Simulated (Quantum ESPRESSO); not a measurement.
Write the native input for Quantum ESPRESSO 7.5 that does the following.

```
Task                : band structure
Functional          : r2SCAN
Potentials or basis : SG15 PBE 1.2
Cutoff              : 952 eV
Density cutoff      : 3810 eV
k mesh              : 8 × 8 × 4
Occupations         : fermi-dirac, width 0.05 eV
Spin                : no spin polarisation
Symmetry            : off
Mixing beta         : 0.5
Most SCF iterations : 120
SCF threshold       : 1e-08 Ry
```

TiAu:

```xyz
2
Lattice="2.9865 0.0000 0.0000 -1.4932 2.5864 0.0000 0.0000 0.0000 4.5540" Properties=species:S:1:pos:R:3 pbc="T T T"
Au    0.0000    1.7242    2.2770
Ti    0.0000    0.0000    0.0000
```

Measurements of this composition are mostly on another form, of space group No. 51.

These files were run (other wordings do the same):

pw.in

```
&CONTROL
  calculation = 'scf'
  prefix = 'pwscf'
  outdir = './tmp'
  pseudo_dir = './pseudo'
  tprnfor = .true.
  tstress = .true.
  disk_io = 'low'
/
&SYSTEM
  ibrav = 0
  celldm(1) = 8
  nat = 2
  ntyp = 2
  ecutwfc = 70
  nbnd = 23
  input_dft = 'r2scan'
  occupations = 'smearing'
  smearing = 'fd'
  degauss = 0.00367493
  nosym = .true.
/
&ELECTRONS
  conv_thr = 1d-08
  electron_maxstep = 120
  mixing_beta = 0.5
/
ATOMIC_SPECIES
Au   196.9666 Au_ONCV_PBE-1.2.upf
Ti    47.8670 Ti_ONCV_PBE-1.2.upf
CELL_PARAMETERS alat
  0.7054526975717   0.0000000000000   0.0000000000000
 -0.3527263487859   0.6109399572609   0.0000000000000
  0.0000000000000   0.0000000000000   1.0757308483270
ATOMIC_POSITIONS crystal
Au     0.3333333333    0.6666666667    0.5000000000
Ti     0.0000000000    0.0000000000    0.0000000000
K_POINTS automatic
8 8 4 0 0 0
```

bands.in

```
&CONTROL
  calculation = 'bands'
  prefix = 'pwscf'
  outdir = './tmp'
  pseudo_dir = './pseudo'
  disk_io = 'low'
  verbosity = 'high'
/
&SYSTEM
  ibrav = 0
  celldm(1) = 8
  nat = 2
  ntyp = 2
  ecutwfc = 70
  nbnd = 23
  input_dft = 'r2scan'
  occupations = 'smearing'
  smearing = 'fd'
  degauss = 0.00367493
  nosym = .true.
/
&ELECTRONS
  conv_thr = 1d-08
  electron_maxstep = 120
  mixing_beta = 0.5
  diago_full_acc = .true.
  startingwfc = 'random'
/
ATOMIC_SPECIES
Au   196.9666 Au_ONCV_PBE-1.2.upf
Ti    47.8670 Ti_ONCV_PBE-1.2.upf
CELL_PARAMETERS alat
  0.7054526975717   0.0000000000000   0.0000000000000
 -0.3527263487859   0.6109399572609   0.0000000000000
  0.0000000000000   0.0000000000000   1.0757308483270
ATOMIC_POSITIONS crystal
Au     0.3333333333    0.6666666667    0.5000000000
Ti     0.0000000000    0.0000000000    0.0000000000
K_POINTS crystal
60
 0.0000000000  0.0000000000  0.0000000000 1
 0.0714285714  0.0000000000  0.0000000000 1
 0.1428571429  0.0000000000  0.0000000000 1
 0.2142857143  0.0000000000  0.0000000000 1
 0.2857142857  0.0000000000  0.0000000000 1
 0.3571428571  0.0000000000  0.0000000000 1
 0.4285714286  0.0000000000  0.0000000000 1
 0.5000000000  0.0000000000  0.0000000000 1
 0.4583333333  0.0833333333  0.0000000000 1
 0.4166666667  0.1666666667  0.0000000000 1
 0.3750000000  0.2500000000  0.0000000000 1
 0.3333333333  0.3333333333  0.0000000000 1
 0.2962962963  0.2962962963  0.0000000000 1
 0.2592592593  0.2592592593  0.0000000000 1
 0.2222222222  0.2222222222  0.0000000000 1
 0.1851851852  0.1851851852  0.0000000000 1
 0.1481481481  0.1481481481  0.0000000000 1
 0.1111111111  0.1111111111  0.0000000000 1
 0.0740740741  0.0740740741  0.0000000000 1
 0.0370370370  0.0370370370  0.0000000000 1
 0.0000000000  0.0000000000  0.0000000000 1
 0.0000000000  0.0000000000  0.1250000000 1
 0.0000000000  0.0000000000  0.2500000000 1
 0.0000000000  0.0000000000  0.3750000000 1
 0.0000000000  0.0000000000  0.5000000000 1
 0.0625000000  0.0000000000  0.5000000000 1
 0.1250000000  0.0000000000  0.5000000000 1
 0.1875000000  0.0000000000  0.5000000000 1
 0.2500000000  0.0000000000  0.5000000000 1
 0.3125000000  0.0000000000  0.5000000000 1
 0.3750000000  0.0000000000  0.5000000000 1
 0.4375000000  0.0000000000  0.5000000000 1
 0.5000000000  0.0000000000  0.5000000000 1
 0.4666666667  0.0666666667  0.5000000000 1
 0.4333333333  0.1333333333  0.5000000000 1
 0.4000000000  0.2000000000  0.5000000000 1
 0.3666666667  0.2666666667  0.5000000000 1
 0.3333333333  0.3333333333  0.5000000000 1
 0.3030303030  0.3030303030  0.5000000000 1
 0.2727272727  0.2727272727  0.5000000000 1
 0.2424242424  0.2424242424  0.5000000000 1
 0.2121212121  0.2121212121  0.5000000000 1
 0.1818181818  0.1818181818  0.5000000000 1
 0.1515151515  0.1515151515  0.5000000000 1
 0.1212121212  0.1212121212  0.5000000000 1
 0.0909090909  0.0909090909  0.5000000000 1
 0.0606060606  0.0606060606  0.5000000000 1
 0.0303030303  0.0303030303  0.5000000000 1
 0.0000000000  0.0000000000  0.5000000000 1
 0.5000000000  0.0000000000  0.5000000000 1
 0.5000000000  0.0000000000  0.4000000000 1
 0.5000000000  0.0000000000  0.3000000000 1
 0.5000000000  0.0000000000  0.2000000000 1
 0.5000000000  0.0000000000  0.1000000000 1
 0.5000000000  0.0000000000  0.0000000000 1
 0.3333333333  0.3333333333  0.0000000000 1
 0.3333333333  0.3333333333  0.1250000000 1
 0.3333333333  0.3333333333  0.2500000000 1
 0.3333333333  0.3333333333  0.3750000000 1
 0.3333333333  0.3333333333  0.5000000000 1
```

Potentials or basis: SG15 PBE 1.2.

Run with:

```bash
$ OMP_NUM_THREADS=1 mpirun -n 2 pw.x -nk 2 -in pw.in > pw.out
$ OMP_NUM_THREADS=1 mpirun -n 2 pw.x -nk 2 -in bands.in > bands.out
```

It gave:

```
Pressure               : -3.8 GPa
Band gap on the k mesh : none (metal or under the smearing width)
```

Caveat: the k mesh is coarse; the potentials were made for another functional, which shifts forces and pressure; spin-orbit coupling is left out, which moves the levels of the heavy elements.

Run time: 6 min on 2 MPI ranks on Intel(R) Xeon(R) Processor @ 2.50GHz (Skylake/Cascade Lake), on a shared host, peak memory 0.26 GiB a rank.
